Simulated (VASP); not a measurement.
Here is a VASP 6.6.1 calculation.

File INCAR:

```
PREC = Accurate
ENCUT = 580
EDIFF = 1E-7
ISMEAR = 0
SIGMA = 0.01
LREAL = False
LASPH = True
NELM = 100
ALGO = Normal
ISIF = 3
LWAVE = False
LCHARG = False
ISPIN = 2
MAGMOM = 1 1 0
LORBIT = 11
LMAXMIX = 4
LDAU = True
LDAUTYPE = 1
LDAUL = 2 -1
LDAUU = 3.5 0
LDAUJ = 1 0
LDAUPRINT = 1
GGA = PS
IBRION = 2
NSW = 40
EDIFFG = -0.01
```

The input Ni2H.cif:

```cif
data_Ni2H
_cell_length_a 2.33523991
_cell_length_b 2.33523991
_cell_length_c 3.88381000
_cell_angle_alpha 90.00000000
_cell_angle_beta 90.00000000
_cell_angle_gamma 120.00000000
_space_group_name_H-M_alt 'P3m1'
_space_group_name_Hall 'P 3 -2"'
_space_group_IT_number 156
loop_
_space_group_symop_operation_xyz
'x,y,z'
'-y,x-y,z'
'-x+y,-x,z'
'-y,-x,z'
'-x+y,y,z'
'x,x-y,z'
loop_
_atom_site_label
_atom_site_type_symbol
_atom_site_symmetry_multiplicity
_atom_site_Wyckoff_symbol
_atom_site_fract_x
_atom_site_fract_y
_atom_site_fract_z
_atom_site_occupancy
Ni1 Ni 1 a 0.0000000000 0.0000000000 0.7705680900 1
Ni2 Ni 1 c 0.6666666667 0.3333333333 0.2886954600 1
H1 H 1 b 0.3333333333 0.6666666667 0.0247354500 1
```

The input KPOINTS:

```
Automatic mesh
0
Gamma
  13 13 7
```

File POSCAR:

```
Ni H 
 1.0000000000000000
     2.3352399099999999    0.0000000000000000    0.0000000000000000
    -1.1676199549999995    2.0223770859912862    0.0000000000000000
     0.0000000000000000    0.0000000000000000    3.8838100000000000
 Ni  H  
   2   1
Cartesian
  0.0000000000000000  0.0000000000000000  2.9927400536229003
  1.1676199551167623  0.6741256952630161  1.1212383145026001
 -0.0000000001167617  1.3482513907282700  0.0960677880645000
```

Potentials or basis: VASP PAW PBE potentials, release 64 (Ni, H).

The run is started by

```bash
$ ase convert -i cif -o vasp Ni2H.cif POSCAR
$ cat potpaw_PBE.64/Ni/POTCAR potpaw_PBE.64/H/POTCAR > POTCAR
$ mpirun -np 1 vasp_std > vasp.out
```

Q: What does it give for the band gap on the k mesh?

A: None (metal or under the smearing width).

Q: Predict the relaxed volume.

A: 7.35 Å³/atom.

Q: Predict the space group after relaxing (to 0.05 Å).

A: P3m1 (No. 156).

Stress tensor (GPa, compression positive):
```
-0.06  0.00  0.00
 0.00 -0.06  0.00
 0.00  0.00  0.19
```

Caveat: the PAW data sets were made with another functional, which shifts forces and pressure a little; the U is typed as a test and isn't derived for this compound. The state reached can hang on the start; a lower one may exist.

The PBEsol+U cell relaxation behind this (3 atoms in its input) took 15 min (wall time) on one MPI rank of Intel Xeon Platinum 8488C (Sapphire Rapids). The host was shared with other jobs.
